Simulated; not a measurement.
# Relaxing sodium (bcc)

Computed with DFT, LDA (PW92), plane waves (420 eV) with PAW, scalar-relativistic. The PAW files were generated under PBE, with cores re-solved for the functional.

k-point mesh 11×11×11, Fermi-Dirac smearing 0.1 eV, no spin polarisation. Cell and atoms relax.

Starting structure:

```yaml
crystal:
  lattice:
    - [-2.11250, 2.11250, 2.11250]
    - [2.11250, -2.11250, 2.11250]
    - [2.11250, 2.11250, -2.11250]
  atoms:
    - { symbol: Na, position: [0.00000, 0.00000, 0.00000] }
```

Question: The pressure at the start is -0.9 GPa. By how much does the volume change?

Answer: From 37.71 to 33.40 Å³ per atom, -11.4 %. The final cell has a = 4.057 Å.

Question: How much energy does the relaxation gain?

Answer: 13.6 meV per atom.

Path of the relaxation (the plane waves are chosen anew near the end, which can shift the energy a little):

```csv
step,E − E(final) (meV/atom),V (Å³/atom),P (GPa),max force (eV/Å)
0,13.57,37.709,-0.90,0.000
1,9.35,36.902,-0.77,0.000
2,0.33,32.615,0.20,0.000
3,-0.07,33.398,-0.03,0.000
4,0.00,33.398,-0.02,0.000
```

Timing: a run of the calculation behind this took 0.84 s (wall time) on 4 threads (processor not recorded). The program was a development build.
